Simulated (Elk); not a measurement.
# CsH under changes of volume

One of the cells (33.049 Å³/atom); the others are scaled copies at fixed shape and fractional positions:

```xyz
2
Lattice="0.0000 3.2091 3.2091 3.2091 0.0000 3.2091 3.2091 3.2091 0.0000" Properties=species:S:1:pos:R:3 pbc="T T T"
Cs    0.0000    0.0000    0.0000
H     3.2091    3.2091    3.2091
```

```yaml
Program: Elk 11.2.3 (patched build)
Functional: PBEsol
Potentials_or_basis: APW+lo converged
rgkmax: 10
k_mesh: 7 × 7 × 7
Occupations: fermi-dirac, width 0.05 eV
Spin: no spin polarisation
```

```csv
volume (Å³/atom),energy over the lowest point (meV/atom),gap on the mesh (eV)
30.457,0.00,2.34
31.105,0.26,2.36
31.753,1.32,2.39
33.049,5.53,2.43
33.697,8.56,2.45
34.345,?,?
```

What does the run at 34.345 Å³/atom give?

Energy over the lowest point 12.11 meV/atom; gap on the mesh 2.46 eV.

Worked out: A Birch-Murnaghan fit of order 3 (a polynomial in V^(-2/3)) to the other rows has its minimum at 30.58 Å³/atom with B0 = V·E''(V) = 10.0 GPa and B' = 3.6. It gives 12.13 meV/atom at 34.345 Å³/atom, against the run's 12.11. A straight line through the other rows of the gap, of slope 1.1 eV per unit of ln V (its deformation potential), extrapolates to 2.47 eV, against the run's 2.46.

Energies are extrapolated to zero smearing.

Caveats: spin-orbit coupling is left out, which moves the levels of the heavy elements; an odd mesh through Γ misses points on the zone boundary, where band edges often lie.

Time and hardware: 6 timed runs behind this (PBEsol equation of state; inputs of 2 atoms) took 46 to 55 s of wall time each (median 50 s), on 4 threads of Arm Neoverse V1. Launch command: `OMP_NUM_THREADS=4 elk`. The hosts were shared with other jobs.
